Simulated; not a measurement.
## Calculated with an electronic-structure code: K$_{2}$ReBr$_{6}$, relaxation

Input:

```yaml
crystal:
  lattice:
    - [0.0, 5.249687, 5.249687]
    - [5.249687, 0.0, 5.249687]
    - [5.249687, 5.249687, 0.0]
  atoms:
    - { symbol: Re, position: [0.0, 0.0, 0.0] }
    - { symbol: Br, position: [0.761, 0.239, 0.239] }
    - { symbol: Br, position: [0.239, 0.761, 0.239] }
    - { symbol: Br, position: [0.239, 0.761, 0.761] }
    - { symbol: Br, position: [0.761, 0.239, 0.761] }
    - { symbol: Br, position: [0.239, 0.239, 0.761] }
    - { symbol: Br, position: [0.761, 0.761, 0.239] }
    - { symbol: K, position: [0.25, 0.25, 0.25] }
    - { symbol: K, position: [0.75, 0.75, 0.75] }
  symmetry: { tolerance: 0.0003 }
kpoints:
  mp_grid: { grid: [6, 6, 6], shift: [0, 0, 0] }
magnetization:
  spin_polarized: false
scf:
  occupations: { method: fermi_dirac }
  lower_state_search: "off"
hamiltonian:
  pseudopotentials: { kind: paw }
  xc: r2scan
basis:
  ecutwfc: 500
  fft_grid_basis: typed
relax:
  max_steps: 80
  cell: { p_target: 0.0 }
output:
  forces: true
  stress: true
  eigenvalues: true
  bader: true
  populations: true
  elf: true
  write_potential: true
  volumetric_format: npy
  dos:
    e_range: [-12, 8]
    de: 0.05
    projected: { site_lists: { Br: [Br], K: [K], Re: [Re] } }
checkpoint:
  read: saved_state
```

Run with:

```bash
dft run input.yaml --threads 2 --pin off --max-ram 3584MiB --backend cpu --events-out ev --progress --plain --runs-dir out
```

Origin of the cell: a database entry, scaled a little.

The smearing width isn't typed, so it takes its default of 0.1 eV.

The saved state is a converged single point of the same cell.

Steps («new basis» is an SCF on plane waves selected anew at the same cell):

| step | ΔF (meV/atom) | max force component (eV/Å) | P (GPa) | volume (Å³) | SCF iterations | step was |
| --- | --- | --- | --- | --- | --- | --- |
| 1 | 0.0 | 0.037 | -0.71 | 289.35 | 7 | accepted |
| 2 | -2.6 | 0.010 | -0.25 | 281.46 | 7 | accepted |
| 3 | -3.2 | 0.043 | -0.03 | 275.15 | 8 | accepted |
| 4 | -3.2 | 0.022 | 0.06 | 276.19 | 6 | accepted |
| 5 | -3.2 | 0.000 | 0.00 | 276.32 | 6 | accepted |
| 6 | -3.1 | 0.000 | 0.00 | 276.32 | 4 | new basis |

Before:

Space group Fm-3m (No. 225); the run's cell has a = 7.424 Å, b = 7.424 Å, c = 7.424 Å, α = 60.00°, β = 60.00°, γ = 60.00°. Shortest distances: Br–Re 2.51 Å, Br–Br 3.55 Å.

The relaxed structure.

Space group Fm-3m (No. 225); the run's cell has a = 7.311 Å, b = 7.311 Å, c = 7.311 Å, α = 60.00°, β = 60.00°, γ = 60.00°. Shortest distances: Br–Re 2.50 Å, Br–Br 3.54 Å.

```xyz
9
Lattice="0.0000 5.1696 5.1696 5.1696 0.0000 5.1696 5.1696 5.1696 0.0000" Properties=species:S:1:pos:R:3 pbc="T T T"
Re    0.0000    0.0000    0.0000
Br    2.5008    5.1696    5.1696
Br    5.1696    2.5008    5.1696
Br    7.8385    5.1696    5.1696
Br    5.1696    7.8385    5.1696
Br    5.1696    5.1696    2.5008
Br    5.1696    5.1696    7.8385
K     2.5848    2.5848    2.5848
K     7.7544    7.7544    7.7544
```

- Free energy lowered by: 3.1 meV/atom
- Volume change: -4.51 %
- Final pressure: 0.00 GPa
- Relaxation steps listed: 6
- Formation energy (elements under the same functional, gases as molecules, uncorrected): -1.048 eV/atom

Caveats: no moments, though an odd count or open d shells may carry them; no spin-orbit coupling, though heavy elements are present; the relaxation held the start's symmetry, so the end may be a saddle point.

The run took 2.5 min on 2 threads of Arm Neoverse V1 (shared host), peak memory 1.6 GiB, from a saved density.
